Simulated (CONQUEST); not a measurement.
ZrC under changes of volume

One of the cells (13.493 Å³/atom); the others are scaled copies at fixed shape and fractional positions:

```xyz
4
Lattice="3.3668 0.0000 0.0000 0.0000 3.3668 0.0000 0.0000 0.0000 4.7613" Properties=species:S:1:pos:R:3 pbc="T T T"
Zr    0.0000    0.0000    2.3807
Zr    1.6834    1.6834    0.0000
C     0.0000    0.0000    0.0000
C     1.6834    1.6834    2.3807
```

```yaml
Program: CONQUEST 1.3
Functional: PBE
Potentials_or_basis: PseudoDojo NC PBE, DZP, grid of 32 × 32 × 48 points
k_mesh: 8 × 8 × 6
Occupations: fermi-dirac, width 0.05 eV
Spin: no spin polarisation
```

| volume (Å³/atom) | energy over the lowest point (meV/atom) | pressure (GPa) |
| --- | --- | --- |
| 12.434 | 28.42 | 14.0 |
| 12.699 | 10.20 | 8.0 |
| 13.228 | 0.00 | -1.6 |
| 13.493 | ? | ? |
| 13.757 | 18.30 | -9.0 |
| 14.022 | 35.87 | -12.6 |

Question: What does the run at 13.493 Å³/atom give?

Answer: Energy over the lowest point 6.10 meV/atom; pressure -5.7 GPa.

Worked out: A Birch-Murnaghan fit of order 3 (a polynomial in V^(-2/3)) to the other rows has its minimum at 13.13 Å³/atom with B0 = V·E''(V) = 222 GPa and B' = 5.5. It gives 6.08 meV/atom at 13.493 Å³/atom, against the run's 6.10, and -dE/dV = -5.6 GPa, against -5.7.

Energies are extrapolated to zero smearing.

Caveats: the basis of atomic orbitals isn't converged, which shifts pressures, moduli and gaps; the run breaks the cell's symmetry a little (some runs).

Run times: 6 timed runs behind this (PBE equation of state) needed 91 s to 1.9 min of wall time each (median 1.8 min), on one thread of Intel Xeon 6975P-C (Granite Rapids). Launch command: `OMP_NUM_THREADS=1 Conquest`. The hosts were shared, so the times are rough.
